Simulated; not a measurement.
# CdO (Monteponite) (P1): convergence with k mesh

Aim: find how far k mesh must go before the results for CdO (Monteponite) settle, at PBE. This setting moves, with any that are tied to it; all else stays.

All numbers are computed with an electronic-structure code; they aren't measurements. Logs are shortened: lines on timing, memory, paths and dates and some standing lists are left out, and cuts for length are marked.

**1. The cell of the first run**

The typed cell holds 2 atoms: a = 3.323 Å, b = 3.323 Å, c = 3.323 Å, α = 60.00°, β = 60.00°, γ = 60.00°.

The cell isn't the ideal one: atoms moved at random, drawn with an rms of 0.05 Å.

**2. With k mesh 3 × 3 × 3**

Input file input.yaml:

```yaml
crystal:
  lattice:
    - [0.0, 2.3495, 2.3495]
    - [2.3495, 0.0, 2.3495]
    - [2.3495, 2.3495, 0.0]
  atoms:
    - { symbol: Cd, position: [0.004463, -0.009537, -0.001418] }
    - { symbol: O, position: [0.49245, 0.497732, 0.502372] }
hamiltonian:
  xc: pbe
  pseudopotentials: { kind: nc, source: spms }
kpoints:
  mp_grid: { grid: [3, 3, 3] }
scf:
  occupations: { method: cold, width: 0.05 }
output:
  forces: true
  stress: true
  eigenvalues: true
```

Potentials or basis: SPMS NC.

On the command line:

```console
$ dft run input.yaml --threads 2 --pin off --max-ram 5632MiB --backend cpu --events-out ev --progress --plain --runs-dir out
```

Run time: 1.4 s. Hardware: 2 threads of Arm Neoverse V1, shared host; peak memory 0.27 GiB.

What came out:

```
Free energy            : -5016.1979 eV
Pressure               : 7.5 GPa
Largest force          : 0.128 eV/Å
Band gap on the k mesh : none (metal or under the smearing width)
```

**3. With k mesh 4 × 4 × 4**

Changes to input.yaml since step 2:

```diff
@@ -12,3 +12,3 @@
 kpoints:
-  mp_grid: { grid: [3, 3, 3] }
+  mp_grid: { grid: [4, 4, 4] }
 scf:
```

Potentials or basis: SPMS NC.

On the command line:

```console
$ dft run input.yaml --threads 2 --pin off --max-ram 5632MiB --backend cpu --events-out ev --progress --plain --runs-dir out
```

Wall time 2.9 s (2 threads of Arm Neoverse V1, shared host); peak memory 0.31 GiB.

What came out:

* Free energy: -5016.3139 eV
* Pressure: 6.3 GPa
* Largest force: 0.126 eV/Å
* Band gap on the k mesh: none (metal or under the smearing width)

**4. With k mesh 5 × 5 × 5**

Changes to input.yaml since step 3:

```diff
@@ -12,3 +12,3 @@
 kpoints:
-  mp_grid: { grid: [4, 4, 4] }
+  mp_grid: { grid: [5, 5, 5] }
 scf:
```

On the command line:

```console
$ dft run input.yaml --threads 2 --pin off --max-ram 5632MiB --backend cpu --events-out ev --progress --plain --runs-dir out
```

Wall time 5.6 s (2 threads of Arm Neoverse V1, shared host); peak memory 0.35 GiB.

Results:

```yaml
Free_energy: -5016.3298 eV
Pressure: 6.2 GPa
Largest_force: 0.125 eV/Å
Band_gap_on_the_k_mesh: none (metal or under the smearing width)
```

**5. With k mesh 6 × 6 × 6**

Changes to input.yaml since step 4:

```diff
@@ -12,3 +12,3 @@
 kpoints:
-  mp_grid: { grid: [5, 5, 5] }
+  mp_grid: { grid: [6, 6, 6] }
 scf:
```

On the command line:

```console
$ dft run input.yaml --threads 2 --pin off --max-ram 5632MiB --backend cpu --events-out ev --progress --plain --runs-dir out
```

It took 8.6 s on 2 threads of Arm Neoverse V1, shared host; peak memory 0.39 GiB.

What came out:

```yaml
Free_energy: -5016.3369 eV
Pressure: 6.1 GPa
Largest_force: 0.125 eV/Å
Band_gap_on_the_k_mesh: none (metal or under the smearing width)
```

**6. With k mesh 7 × 7 × 7**

Changes to input.yaml since step 5:

```diff
@@ -12,3 +12,3 @@
 kpoints:
-  mp_grid: { grid: [6, 6, 6] }
+  mp_grid: { grid: [7, 7, 7] }
 scf:
```

Potentials or basis: SPMS NC.

On the command line:

```console
$ dft run input.yaml --threads 2 --pin off --max-ram 5632MiB --backend cpu --events-out ev --progress --plain --runs-dir out
```

Wall time 13 s (2 threads of Arm Neoverse V1, shared host); peak memory 0.45 GiB.

The run converged. Its results:

```yaml
Free_energy: -5016.3367 eV
Pressure: 6.0 GPa
Largest_force: 0.125 eV/Å
Band_gap_on_the_k_mesh: none (metal or under the smearing width)
```

**7. With k mesh 9 × 9 × 9**

Changes to input.yaml since step 6:

```diff
@@ -12,3 +12,3 @@
 kpoints:
-  mp_grid: { grid: [7, 7, 7] }
+  mp_grid: { grid: [9, 9, 9] }
 scf:
```

On the command line:

```console
$ dft run input.yaml --threads 2 --pin off --max-ram 5632MiB --backend cpu --events-out ev --progress --plain --runs-dir out
```

Run time: 28 s. Hardware: 2 threads of Arm Neoverse V1, shared host; peak memory 0.64 GiB.

Results (log left out):

```yaml
Free_energy: -5016.3371 eV
Pressure: 6.0 GPa
Largest_force: 0.124 eV/Å
Band_gap_on_the_k_mesh: none (metal or under the smearing width)
```

**8. With k mesh 11 × 11 × 11**

Changes to input.yaml since step 7:

```diff
@@ -12,3 +12,3 @@
 kpoints:
-  mp_grid: { grid: [9, 9, 9] }
+  mp_grid: { grid: [11, 11, 11] }
 scf:
```

On the command line:

```console
$ dft run input.yaml --threads 2 --pin off --max-ram 5632MiB --backend cpu --events-out ev --progress --plain --runs-dir out
```

Run time: 53 s. Hardware: 2 threads of Arm Neoverse V1, shared host; peak memory 0.93 GiB.

It converged, with:

* Free energy: -5016.3371 eV
* Pressure: 6.0 GPa
* Largest force: 0.124 eV/Å
* Band gap on the k mesh: none (metal or under the smearing width)

**9. With k mesh 13 × 13 × 13**

Changes to input.yaml since step 8:

```diff
@@ -12,3 +12,3 @@
 kpoints:
-  mp_grid: { grid: [11, 11, 11] }
+  mp_grid: { grid: [13, 13, 13] }
 scf:
```

Potentials or basis: SPMS NC.

On the command line:

```console
$ dft run input.yaml --threads 2 --pin off --max-ram 5632MiB --backend cpu --events-out ev --progress --plain --runs-dir out
```

Wall time 80 s (2 threads of Arm Neoverse V1, shared host); peak memory 1.4 GiB.

The run converged. Its results:

```
Free energy            : -5016.3370 eV
Pressure               : 6.0 GPa
Largest force          : 0.124 eV/Å
Band gap on the k mesh : none (metal or under the smearing width)
```

**10. With k mesh 16 × 16 × 16**

Changes to input.yaml since step 9:

```diff
@@ -12,3 +12,3 @@
 kpoints:
-  mp_grid: { grid: [13, 13, 13] }
+  mp_grid: { grid: [16, 16, 16] }
 scf:
```

Potentials or basis: SPMS NC.

On the command line:

```console
$ dft run input.yaml --threads 2 --pin off --max-ram 5632MiB --backend cpu --events-out ev --progress --plain --runs-dir out
```

The log of the run:

```text
Warning: RAYON_NUM_THREADS=2 ignored (pool sized by the plan → 2); use --threads N
Engine: dft, aarch64-unknown-linux-gnu
Pseudopotentials: kind: nc
Pseudopotential: Cd, nc, valence charge 20, recommended cutoff 653.073269903712 eV (normal), Cd.nc.paw
Pseudopotential: O, nc, valence charge 6, recommended cutoff 1034.032677347544 eV (normal), O.nc.paw
Functional definition: PBE
  parameter kappa = 0.804
  parameter beta = 0.06672455060314922
  exchange = pbe_x(kappa = kappa, mu = beta*pi^2/3)
  correlation = pbe_c(beta = beta)
Crystal: 2 atoms, lattice volume = 25.939 Å³
Basis set: ecut = 1034.032677347544 eV, 1917 PW (Γ), exchange–correlation on 72×72×72 points (8 copies of the dense FFT grid, shifted against one another)
Bands: 17, of which v1, the nominal top of the filled ones, is band 13 counted from 1 (12 counted from 0)
Symmetry: 1 space group operations
Space group: P1 (ITA 1), of the structure as read, at distance tolerance 3.0e-5 Å
k-points: 2052 of 4096 (time reversal used)
Non-local potential: Cd, projectors of the file, l = 0: 2, l = 1: 2, l = 2: 2
Non-local potential: O, projectors of the file, l = 0: 2, l = 1: 2, l = 2: 1
Initial density: superposition of atomic densities (chi_scale 0.1, normalization cell, long waves kept (reshape's long-wave potential 0.00 eV rms))
Initial wavefunctions: pseudopotential atomic-orbital guess
Functional: x = pbe(κ = 0.804, μ = 0.2195149727645171), c = pbe(β = 0.06672455060314922)
SCF iter   1: F=—  HF=-5016.817322 eV  |F-HF|=—  |Δ(HF+E_count)|=         —  Δρ=9.45e-2  dr2=1.50e0  ethr=3.10e-3  ⟨swp⟩=5.3  Hψ=182617  notcnv=0
preconditioner: auto → Kerker (q_TF=auto, 2.729 Å⁻¹)  [metal: Δε(μ)=0.189 eV  Ē_g=16.001 eV  σ=0.050 eV  W_gap=0.44  n_scr=14 (ndim 8)  ℏωp=30.9 eV  f_vac=0.000  D(μ)=0.50/eV (n_scr^D=0)]
SCF iter   2: F=—  HF=-5016.414041 eV  |F-HF|=—  |Δ(HF+E_count)|=   4.03e-1  S|Δr|=    0.00e0  Δρ=3.60e-2  dr2=2.36e-1  ethr=3.10e-3  ⟨swp⟩=3.9  Hψ=79007  notcnv=0
SCF iter   3: F=—  HF=-5016.338772 eV  |F-HF|=—  |Δ(HF+E_count)|=   7.53e-2  S|Δr|=    0.00e0  Δρ=1.15e-2  dr2=2.65e-2  ethr=9.09e-4  ⟨swp⟩=2.7  Hψ=72937  notcnv=0
SCF iter   4: F=—  HF=-5016.335579 eV  |F-HF|=—  |Δ(HF+E_count)|=   3.19e-3  S|Δr|=    0.00e0  Δρ=3.90e-3  dr2=3.36e-3  ethr=1.02e-4  ⟨swp⟩=2.1  Hψ=57242  notcnv=0
SCF iter   5: F=—  HF=-5016.336741 eV  |F-HF|=—  |Δ(HF+E_count)|=   1.16e-3  S|Δr|=    0.00e0  Δρ=8.29e-4  dr2=1.11e-4  ethr=1.29e-5  ⟨swp⟩=2.6  Hψ=53352  notcnv=0
SCF iter   6: F=—  HF=-5016.336932 eV  |F-HF|=—  |Δ(HF+E_count)|=   1.91e-4  S|Δr|=    0.00e0  Δρ=1.20e-4  dr2=1.71e-6  ethr=4.27e-7  ⟨swp⟩=2.0  Hψ=51322  notcnv=0
SCF iter   7: F=—  HF=-5016.336940 eV  |F-HF|=—  |Δ(HF+E_count)|=   8.35e-6  S|Δr|=    0.00e0  Δρ=2.04e-5  dr2=5.77e-8  ethr=3.85e-10  ⟨swp⟩=6.0  Hψ=210487  notcnv=0
SCF iter   8: F=-5016.336940 eV  HF=-5016.336940 eV  |F-HF|=1.92e-9  |Δ(HF+E_count)|=   1.04e-7  S|Δr|=    0.00e0  Δρ=2.51e-6  dr2=6.02e-10  ethr=2.22e-10  ⟨swp⟩=2.9  Hψ=126237  notcnv=0
SCF 1 converged in 8 iterations: F = -5016.336940 eV  dr2 = 6.02e-10
SCF converged after 8 iterations
Stability not checked: this state was not tested for a lower state beside it, because cold or Methfessel-Paxton smearing, or corrected tetrahedra, fill the levels in a way that the test cannot read (fill_not_monotonic; see scf.lower_state_search)
Free energy (F): -5016.336940 eV
Harris-Foulkes:  -5016.336940 eV  (|F-HF|=1.92e-9)
Internal energy: -5016.337407 eV  (E = F + TS)
E sigma→0 (E₀):  -5016.337096 eV
Entropy (-TS):   0.000467 eV (0.233 meV/atom)
Fermi energy:    13.368408 eV
Step filling:    the computed levels leave a gap of 0.0008 eV = 0.0 smearing widths at the electron count; against every level under it full and every level over it empty, smearing changes F+E_penalty+E_count by +0.180 meV and its σ→0 estimate by +0.025 meV
--- Per-component energies (eV) ---
  E_band       = -335.525782
  E_kinetic    = 1750.365971
  E_local      = -3366.576035  (includes V_loc(G=0)·N_el)
  E_nonlocal   = -427.466993
  E_hartree    = 1191.974739
  E_xc         = -701.198577
  E_vxc        = -675.798757  (∫ρ·V_xc dr)
  E_ewald      = -3463.436513
  E_smearing   = 0.000467  (= −TS)
  E_closure    = -0.000000  (closes the sum)
  Σ components = -5016.336940   (vs F -5016.336940, Δ=0.00e0)
--- Forces (eV/Å), atoms counted from 1 ---
  atom   1  Cd     0.09427058    -0.06983094    -0.04016089
  atom   2  O     -0.09425378     0.06981853     0.04015352
  max |Σ_I F_I| component: 1.68e-5 eV/Å
--- Stress (GPa, compression-positive) ---
        6.050174       0.025923       0.014931
        0.025923       5.985244      -0.011080
        0.014931      -0.011080       5.931863
  P = ⅓ Tr σ = 5.9891 GPa (59.891 kbar)
--- Band table (eV; the first three rows and the last of 2052) ---
  k-point 0: bands = ["-87.2081", "-48.2363", "-48.2360", "-48.2360", "-3.9415", "6.6289", "6.6298", "6.6307", "6.9374", "6.9398", "12.0326", "12.0330", "12.0344", "12.9808", "28.0923", "30.4025", "30.4110"]
  k-point 1: bands = ["-87.2080", "-48.2367", "-48.2363", "-48.2361", "-3.9141", "6.6146", "6.6388", "6.6397", "6.9080", "6.9102", "11.5667", "12.0877", "12.0894", "13.5028", "27.6279", "29.8565", "30.0437"]
  k-point 2: bands = ["-87.2079", "-48.2384", "-48.2366", "-48.2364", "-3.8352", "6.5633", "6.6433", "6.6440", "6.8512", "6.8531", "10.9039", "12.2415", "12.2431", "14.3380", "26.4121", "29.1998", "29.2109"]
  k-point 2051: bands = ["-87.2071", "-48.2525", "-48.2388", "-48.2386", "-3.1463", "5.7030", "6.0556", "6.0582", "7.1798", "7.1800", "9.5587", "13.3602", "13.3627", "17.8434", "20.6859", "25.3114", "25.3148"]
```

Run time: 2.8 min. Hardware: 2 threads of Arm Neoverse V1, shared host; peak memory 2.3 GiB.

Results:

| Item | Value |
| --- | --- |
| Free energy | -5016.3369 eV |
| Pressure | 6.0 GPa |
| Largest force | 0.124 eV/Å |
| Band gap on the k mesh | none (metal or under the smearing width) |

**11. The series at a glance**

```csv
k mesh,"energy less the tightest run, at zero smearing (meV/atom)",pressure (GPa),largest force (eV/Å),SCF cycles,CPU time (s),peak memory (GiB)
3 × 3 × 3,69.29,7.48,0.128,9,2.6,0.27
4 × 4 × 4,11.59,6.33,0.126,8,5.6,0.31
5 × 5 × 5,3.44,6.16,0.125,7,10,0.35
6 × 6 × 6,0.00,6.05,0.125,7,17,0.39
7 × 7 × 7,0.08,6.04,0.125,7,27,0.45
9 × 9 × 9,-0.13,6.01,0.124,7,56,0.64
11 × 11 × 11,-0.08,6.00,0.124,7,100,0.93
13 × 13 × 13,-0.03,5.99,0.124,7,160,1.4
16 × 16 × 16,0.00,5.99,0.124,8,340,2.3
```

Against the tightest run, the energy stays within 1 meV/atom from 6 × 6 × 6 on; the pressure stays within 0.1 GPa from 6 × 6 × 6 on; the largest force stays within 0.005 eV/Å from 3 × 3 × 3 on. Meshes of other sizes hit other points, so gaps and Fermi surfaces needn't settle smoothly. The tightest run that finished is the yardstick and may itself not be fully converged.
